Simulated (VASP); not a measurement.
# GaSe (R3m) in VASP: notebook

The runs below take GaSe through single point, with PBEsol.

All numbers are computed with VASP 6.6.1; they aren't measurements. Logs are shortened: lines on timing, memory, paths and dates and some standing lists are left out, and cuts for length are marked.

## 1. The crystal as given

It takes space group R3m (No. 160, trigonal). Conventional cell: a = 3.774 Å, b = 3.774 Å, c = 26.114 Å, α = 90.00°, β = 90.00°, γ = 120.00°. Ga (site symmetry 3m) is surrounded by 1 Ga at 2.44 Å and 3 Se at 2.47 Å. Ga (site symmetry 3m) is surrounded by 1 Ga at 2.44 Å and 3 Se at 2.47 Å. Se (site symmetry 3m) is surrounded by 3 Ga at 2.47 Å. Se (site symmetry 3m) is surrounded by 3 Ga at 2.47 Å.

Measurements of this composition are mostly on another form, of space group No. 187.

## 2. Single point, PBEsol

Contents of INCAR:

```
ALGO = Fast ; EDIFF = 1E-7
ENCUT = 520 ; GGA = PS
ISIF = 2 ; ISMEAR = 0
LASPH = True ; LCHARG = False
LREAL = False ; LWAVE = False
NBANDS = 27 ; NELM = 100
PREC = Accurate ; SIGMA = 0.02
```

Contents of KPOINTS:

```
k-points
0
Gamma
  9 9 9
```

Contents of POSCAR:

```
GaSe
1.0
    1.8870902652      1.0895120726      8.7046986292
   -1.8870902652      1.0895120726      8.7046986292
    0.0000000000     -2.1790241452      8.7046986292
Ga Se
2 2
Direct
    0.9531865600      0.9531865600      0.9531865600
    0.0464604800      0.0464604800      0.0464604800
    0.2423276300      0.2423276300      0.2423276300
    0.4240253300      0.4240253300      0.4240253300
```

Potentials or basis: VASP PAW PBE potentials, release 64 (Ga_d, Se).

Command:

```
$ cat potpaw_PBE.64/Ga_d/POTCAR potpaw_PBE.64/Se/POTCAR > POTCAR
$ mpirun -np 1 vasp_std > vasp.out
```

OUTCAR:

```text
EDIFF = 1E-7
   ENCUT = 520
   GGA = PS
   ISIF = 2
   ISMEAR = 0
   LASPH = True
   LREAL = False
   NELM = 100
   PREC = Accurate

 ion  position               nearest neighbor table
   1  0.953  0.953  0.953-   2 2.44   3 2.47   3 2.47   3 2.47
   2  0.046  0.046  0.046-   1 2.44   4 2.47   4 2.47   4 2.47
   3  0.242  0.242  0.242-   1 2.47   1 2.47   1 2.47
   4  0.424  0.424  0.424-   2 2.47   2 2.47   2 2.47

  LATTYP: Found a trigonal (rhomboedric) cell.
 ALAT       =     8.9732895000
 COS(alpha) =     0.9115471185

  Lattice vectors:

 A1 = (   1.8870902652,   1.0895120726,   8.7046986292)
 A2 = (  -1.8870902652,   1.0895120726,   8.7046986292)
 A3 = (   0.0000000000,  -2.1790241452,   8.7046986292)

Analysis of symmetry for initial positions (statically):
=====================================================================
 Subroutine PRICEL returns:
 Original cell was already a primitive cell.

 Routine SETGRP: Setting up the symmetry group for a
 trigonal (rhombohedral) supercell.

 Subroutine GETGRP returns: Found  6 space group operations
 (whereof  6 operations were pure point group operations)
 out of a pool of 12 trial point group operations.

The static configuration has the point symmetry C_3v.

Analysis of symmetry for dynamics (positions and initial velocities):
=====================================================================
 Subroutine PRICEL returns:
 Original cell was already a primitive cell.

 Routine SETGRP: Setting up the symmetry group for a
 trigonal (rhombohedral) supercell.

 Subroutine GETGRP returns: Found  6 space group operations
 (whereof  6 operations were pure point group operations)
 out of a pool of 12 trial point group operations.

The dynamic configuration has the point symmetry C_3v.

 Subroutine INISYM returns: Found  6 space group operations
 (whereof  6 operations are pure point group operations),
 and found     1 'primitive' translations

----------------------------------------------------------------------------------------

                                     Primitive cell

  volume of cell :     107.3816

  direct lattice vectors                    reciprocal lattice vectors
     1.887090265  1.089512073  8.704698629     0.264958179  0.152973676  0.038293495
    -1.887090265  1.089512073  8.704698629    -0.264958179  0.152973676  0.038293495
     0.000000000 -2.179024145  8.704698629     0.000000000 -0.305947352  0.038293495

  length of vectors
     8.973289500  8.973289500  8.973289500     0.308334516  0.308334516  0.308334516

  position of ions in fractional coordinates (direct lattice)
     0.953186560  0.953186560  0.953186560
     0.046460480  0.046460480  0.046460480
     0.242327630  0.242327630  0.242327630
     0.424025330  0.424025330  0.424025330

  ion indices of the primitive-cell ions
   primitive index   ion index
                 1           1
                 2           2
                 3           3
                 4           4

----------------------------------------------------------------------------------------

 KPOINTS: k-points

Automatic generation of k-mesh.
 Grid dimensions read from file:
 generate k-points for:    9    9    9

 Generating k-lattice:

  Cartesian coordinates                     Fractional coordinates (reciprocal lattice)
     0.029439798  0.016997075  0.004254833     0.111111111  0.000000000  0.000000000
    -0.029439798  0.016997075  0.004254833     0.000000000  0.111111111  0.000000000
     0.000000000 -0.033994150  0.004254833     0.000000000  0.000000000  0.111111111

  Length of vectors
     0.034259391  0.034259391  0.034259391

  Shift w.r.t. Gamma in fractional coordinates (k-lattice)
     0.000000000  0.000000000  0.000000000

 Subroutine IBZKPT returns following result:
 ===========================================

 Found     85 irreducible k-points:

 Following reciprocal coordinates:
            Coordinates               Weight
  0.000000  0.000000  0.000000      1.000000
  0.111111  0.000000  0.000000      6.000000
  0.222222  0.000000  0.000000      6.000000
  0.333333  0.000000  0.000000      6.000000
  0.444444  0.000000  0.000000      6.000000
  0.111111  0.111111  0.000000      6.000000
[... 16 lines left out ...]
 -0.333333  0.333333  0.000000      6.000000
  0.444444  0.444444  0.000000      6.000000
 [... further k-points ...]
   k-points           NKPTS =     85   k-points in BZ     NKDIM =     85   number of bands    NBANDS=     27
   number of dos      NEDOS =    301   number of ions     NIONS =      4
   total plane-waves  NPLWV = 343000
   dimension x,y,z NGX =    70 NGY =   70 NGZ =   70
   dimension x,y,z NGXF=   140 NGYF=  140 NGZF=  140
   ions per type =               2   2
   NGX,Y,Z   is equivalent  to a cutoff of  12.97, 12.97, 12.97 a.u.
   NGXF,Y,Z  is equivalent  to a cutoff of  25.94, 25.94, 25.94 a.u.
 SYSTEM =  unknown system
   PREC   = accura    normal or accurate (medium, high low for compatibility)
   ISTART =      0    job   : 0-new  1-cont  2-samecut
   ICHARG =      2    charge: 1-file 2-atom 10-const
   ISPIN  =      1    spin polarized calculation?
   LNONCOLLINEAR =      F non collinear calculations
   LSORBIT =      F    spin-orbit coupling
   LASPH  =      T    aspherical Exc in radial PAW
   ENCUT  =  520.0 eV  38.22 Ry    6.18 a.u.  16.68 16.68 16.68*2*pi/ulx,y,z
   NELM   =    100;   NELMIN=  2; NELMDL= -5     # of ELM steps
   EDIFF  = 0.1E-06   stopping-criterion for ELM
   LREAL  =      F    real-space projection
   EDIFFG = 0.1E-05   stopping-criterion for IOM
   NSW    =      0    number of steps for IOM
   IBRION =     -1    ionic relax: 0-MD 1-quasi-New 2-CG
   NFREE  =      0    steps in history (QN), initial steepest desc. (CG)
   ISIF   =      2    stress and relaxation
   ISYM   =      2    0-nonsym 1-usesym 2-fastsym
   POTIM  = 0.5000    time-step for ionic-motion
   TEBEG  =    0.0;   TEEND  =   0.0 temperature during run
   PSTRESS=    0.0 pullay stress
   NELECT =      38.0000    total number of electrons
   NUPDOWN=      -1.0000    fix difference up-down
   EMIN   =  10.00;   EMAX   =-10.00  energy-range for DOS
   EFERMI =   0.00;   METHOD = LEGACY
   ISMEAR =     0;   SIGMA  =   0.02  broadening in eV -4-tet -1-fermi 0-gaus
   EFERMI_NEDOS =   21; number of points for ismear=-14 and -15
   IALGO  =     68    algorithm
   IMIX   =      4    mixing-type and parameters
     AMIX     =   0.40;   BMIX     =  1.00
     AMIX_MAG =   1.60;   BMIX_MAG =  1.00
  volume/ion in A,a.u.               =      26.85       181.16
  Fermi-wavevector in a.u.,A,eV,Ry     =   1.157958  2.188223 18.243598  1.340867
  Thomas-Fermi vector in A             =   2.294565
   LORBIT       =      0    0 simple, 1 ext, 2 COOP (PROOUT), +10 PAW based schemes
   GGA     = PS    functional components
   LHFCALC =     F    Hartree Fock is set to
   AEXX    =    0.0000 exact exchange contribution
   IVDW    =     0    specifies the selected vdW correction
   LEPSILON=     F    determine dielectric tensor
   LRPA    =     F    only Hartree local field effects (RPA)
 non-spin polarized calculation
 RMM-DIIS sequential band-by-band and
 Gauss-broadening in eV      SIGMA  =   0.02
  energy-cutoff  :      520.00
  volume of cell :      107.38
 maximum number of plane-waves:      2909
 NGX is ok and might be reduce to    70
   NGX = 33   NGY = 33   NGZ = 33

 number of electron      38.0000005 magnetization

 Free energy of the ion-electron system (eV)
  ---------------------------------------------------
  ext. energy  EPLUGINS =         0.00000000
  ---------------------------------------------------
  free energy    TOTEN  =       -16.61183481 eV

  energy without entropy =      -16.61183481  energy(sigma->0) =      -16.61183481

 E-fermi :   2.2878     XC(G=0):  -8.8646

 val. band max:        2.1728356974   @ k =  -0.4444   0.4444   0.4444
 cond. band min:       3.4601602692   @ k =   0.4444   0.4444   0.4444
 fundamental gap:      1.2873245718
 Fermi energy:         2.2877676111

 k-point     1 :       0.0000    0.0000    0.0000
  band No.  band energies     occupation
      1     -12.5752      2.00000
      2     -12.4459      2.00000
      3     -12.4459      2.00000
      4     -12.3840      2.00000
      5     -12.3840      2.00000
      6     -12.3816      2.00000
[... 19 lines left out ...]
     26       8.7506      0.00000
     27       9.0472      0.00000

 k-point     2 :       0.1111    0.0000    0.0000
  band No.  band energies     occupation
      1     -12.5772      2.00000
      2     -12.4795      2.00000
      3     -12.4444      2.00000
      4     -12.4247      2.00000
      5     -12.3842      2.00000
      6     -12.3795      2.00000
[... 19 lines left out ...]
     26       8.7974      0.00000
     27       9.0578      0.00000

 k-point     3 :       0.2222    0.0000    0.0000
  band No.  band energies     occupation
      1     -12.5957      2.00000
      2     -12.5241      2.00000
      3     -12.4952      2.00000
      4     -12.4419      2.00000
      5     -12.3901      2.00000
      6     -12.3693      2.00000
[... 19 lines left out ...]
     26       9.0513      0.00000
     27       9.4804      0.00000

 k-point     4 :       0.3333    0.0000    0.0000
  band No.  band energies     occupation
      1     -12.6352      2.00000
      2     -12.5503      2.00000
      3     -12.5340      2.00000
      4     -12.4410      2.00000
      5     -12.3969      2.00000
      6     -12.3562      2.00000
[... 19 lines left out ...]
     26       9.5785      0.00000
     27      10.6667      0.00000
[... 516 lines left out ...]
      4     -12.4518      2.00000
      5     -12.3900      2.00000
      6     -12.3574      2.00000
[... 19 lines left out ...]
     26       9.7784      0.00000
     27      10.3293      0.00000

 k-point    23 :      -0.3333    0.3333    0.0000
  band No.  band energies     occupation
      1     -12.6630      2.00000
      2     -12.5893      2.00000
      3     -12.5333      2.00000
      4     -12.4552      2.00000
      5     -12.3850      2.00000
      6     -12.3617      2.00000
[... 19 lines left out ...]
     26       9.8493      0.00000
     27      10.3393      0.00000

 k-point    24 :       0.4444    0.4444    0.0000
  band No.  band energies     occupation
      1     -12.6601      2.00000
      2     -12.5800      2.00000
      3     -12.5336      2.00000
      4     -12.4414      2.00000
      5     -12.4013      2.00000
      6     -12.3467      2.00000
[... 19 lines left out ...]
     26      10.0215      0.00000
     27      10.6358      0.00000

 [... further k-points ...]
[... 5 lines left out ...]
  --------------------------------------------------------------------------------------
  -------------------------------------------------------------------------------------
  Total       -0.4416752     -0.4416752     -0.0256265      0.0000000      0.0000000      0.0000000
  in kB       -6.5899773     -6.5899773     -0.3823581      0.0000000      0.0000000      0.0000000
  external PRESSURE =      -4.5207709 kB  Pullay stress =       0.0000000 kB

 VOLUME and BASIS-vectors are now :
 -----------------------------------------------------------------------------
  energy-cutoff  :      520.00
  volume of cell :      107.38
      direct lattice vectors                 reciprocal lattice vectors
     1.887090265  1.089512073  8.704698629     0.264958179  0.152973676  0.038293495
    -1.887090265  1.089512073  8.704698629    -0.264958179  0.152973676  0.038293495
     0.000000000 -2.179024145  8.704698629     0.000000000 -0.305947352  0.038293495

 POSITION                                       TOTAL-FORCE (eV/Angst)
 -----------------------------------------------------------------------------------
      0.00000      0.00000     24.89161         0.000000     -0.000000      0.073617
      0.00000      0.00000      1.21327         0.000000      0.000000     -0.065763
      0.00000      0.00000      6.32817         0.000000      0.000000     -0.074047
      0.00000      0.00000     11.07304         0.000000     -0.000000      0.066192
 -----------------------------------------------------------------------------------
    total drift:                                0.000000      0.000000     -0.000082

  FREE ENERGIE OF THE ION-ELECTRON SYSTEM (eV)
  ---------------------------------------------------
  free  energy   TOTEN  =       -16.6118348073 eV

  energy  without entropy=      -16.6118348073  energy(sigma->0) =      -16.61183481
```

Wall time 21 min (1 thread of Intel Xeon Platinum 8488C (Sapphire Rapids), shared host); peak memory 0.74 GiB.

What came out:

- Free energy: -16.6118 eV
- Pressure: -0.5 GPa
- Largest force: 0.074 eV/Å
- Band gap on the k mesh: 1.29 eV, indirect (least direct gap 1.31 eV)

Forces on the atoms (eV/Å):
```
Ga   0.000  0.000  0.074
Ga   0.000  0.000 -0.066
Se   0.000  0.000 -0.074
Se   0.000  0.000  0.066
```

Stress tensor (GPa, compression positive):
```
-0.66  0.00  0.00
 0.00 -0.66  0.00
 0.00  0.00 -0.04
```

Levels at points of the mesh, in eV from the valence-band top:
```tsv
k point	band 17	band 18	band 19	band 20	band 21	band 22
(0.00, 0.00, 0.00)	-0.91	-0.91	-0.90	1.85	2.45	4.31
```

Caveat: the PAW data sets were made with another functional, which shifts forces and pressure a little; an odd mesh through Γ misses points on the zone boundary, where band edges often lie.

## 3. Single point, PBEsol

Contents of INCAR:

```
SYSTEM = GaSe
ALGO = Fast
EDIFF = 1E-6
ENCUT = 520
GGA = PS
ISIF = 2
ISMEAR = 0
LASPH = .True.
LCHARG = .False.
LREAL = .False.
LWAVE = .False.
NBANDS = 27
NELM = 100
PREC = Accurate
SIGMA = 0.02
```

Contents of KPOINTS:

```
k-points
0
Gamma
  9 9 9
  0 0 0
```

POSCAR is that of step 2.

Potentials or basis: VASP PAW PBE potentials, release 64 (Ga_d, Se).

Command:

```
$ cat potpaw_PBE.64/Ga_d/POTCAR potpaw_PBE.64/Se/POTCAR > POTCAR
$ mpirun -np 1 vasp_std > vasp.out
```

Run time: 16 min. Hardware: 1 thread of Intel Xeon Platinum 8488C (Sapphire Rapids), shared host; peak memory 0.81 GiB.

Results (log left out):

| Quantity | Value |
| --- | --- |
| Free energy | -16.6118 eV |
| Pressure | -0.4 GPa |
| Largest force | 0.074 eV/Å |
| Band gap on the k mesh | 1.29 eV, indirect (least direct gap 1.31 eV) |

Forces on the atoms (eV/Å):
```
Ga   0.000  0.000  0.072
Ga   0.000  0.000 -0.064
Se   0.000  0.000 -0.074
Se   0.000  0.000  0.066
```

Stress tensor (GPa, compression positive):
```
-0.65  0.00  0.00
 0.00 -0.65  0.00
 0.00  0.00 -0.03
```

Levels at points of the mesh, in eV from the valence-band top:
```tsv
k point	band 15	band 16	band 17	band 18	band 19	band 20	band 21	band 22	band 23	band 24
(0.00, 0.00, 0.00)	-1.02	-1.02	-0.91	-0.91	-0.90	1.85	2.45	4.31	4.31	5.68
```

Caveat: the PAW data sets were made with another functional, which shifts forces and pressure a little; an odd mesh through Γ misses points on the zone boundary, where band edges often lie. A hybrid or GW would open this gap; PBEsol tends to underestimate it.

## 4. Single point, PBEsol

Contents of INCAR:

```
PREC = Accurate
ENCUT = 520
EDIFF = 1E-7
ISMEAR = 0
SIGMA = 0.02
LREAL = False
LASPH = True
NELM = 100
ALGO = Fast
ISIF = 2
LWAVE = False
LCHARG = False
GGA = PS
NBANDS = 27
```

Contents of KPOINTS:

```
Automatic mesh
0
Gamma
  9 9 9
```

POSCAR is that of step 3.

Command:

```
$ cat potpaw_PBE.64/Ga_d/POTCAR potpaw_PBE.64/Se/POTCAR > POTCAR
$ mpirun -np 1 vasp_std > vasp.out
```

It took 30 min on 1 thread of Intel Xeon Platinum 8488C (Sapphire Rapids), shared host; peak memory 0.75 GiB.

The run converged. Its results:

| Quantity | Value |
| --- | --- |
| Free energy | -16.6118 eV |
| Pressure | -0.5 GPa |
| Largest force | 0.074 eV/Å |
| Band gap on the k mesh | 1.29 eV, indirect (least direct gap 1.31 eV) |

Forces on the atoms (eV/Å):
```
Ga   0.000  0.000  0.074
Ga   0.000  0.000 -0.066
Se   0.000  0.000 -0.074
Se   0.000  0.000  0.066
```

Stress tensor (GPa, compression positive):
```
-0.66  0.00  0.00
 0.00 -0.66  0.00
 0.00  0.00 -0.04
```

Levels at points of the mesh, in eV from the valence-band top:
| k point | band 17 | band 18 | band 19 | band 20 | band 21 | band 22 |
| --- | --- | --- | --- | --- | --- | --- |
| (0.00, 0.00, 0.00) | -0.91 | -0.91 | -0.90 | 1.85 | 2.45 | 4.31 |

Caveat: the PAW data sets were made with another functional, which shifts forces and pressure a little; an odd mesh through Γ misses points on the zone boundary, where band edges often lie.

## 5. Single point, PBEsol

Contents of INCAR:

```
SYSTEM = GaSe
  PREC = Accurate
  ENCUT = 520
  EDIFF = 1E-6
  ISMEAR = 0
  SIGMA = 0.02
  LREAL = .FALSE.
  LASPH = .TRUE.
  NELM = 100
  ALGO = Fast
  ISIF = 2
  LWAVE = .FALSE.
  LCHARG = .FALSE.
  GGA = PS
  NBANDS = 27
```

Contents of KPOINTS:

```
Automatic mesh
0
G
  9 9 9
  0 0 0
```

POSCAR is that of step 4.

Command:

```
$ cat potpaw_PBE.64/Ga_d/POTCAR potpaw_PBE.64/Se/POTCAR > POTCAR
$ mpirun -np 1 vasp_std > vasp.out
```

Run time: 29 min. Hardware: 1 thread of Intel Xeon Platinum 8488C (Sapphire Rapids), shared host; peak memory 0.82 GiB.

Results (log left out):

* Free energy: -16.6118 eV
* Pressure: -0.4 GPa
* Largest force: 0.074 eV/Å
* Band gap on the k mesh: 1.29 eV, indirect (least direct gap 1.31 eV)

Forces on the atoms (eV/Å):
```
Ga   0.000  0.000  0.072
Ga   0.000  0.000 -0.064
Se   0.000  0.000 -0.074
Se   0.000  0.000  0.066
```

Stress tensor (GPa, compression positive):
```
-0.65  0.00  0.00
 0.00 -0.65  0.00
 0.00  0.00 -0.03
```

Levels at points of the mesh, in eV from the valence-band top:
```csv
k point,band 15,band 16,band 17,band 18,band 19,band 20,band 21,band 22,band 23,band 24
"(0.00, 0.00, 0.00)",-1.02,-1.02,-0.91,-0.91,-0.90,1.85,2.45,4.31,4.31,5.68
```

Caveat: the PAW data sets were made with another functional, which shifts forces and pressure a little; an odd mesh through Γ misses points on the zone boundary, where band edges often lie.
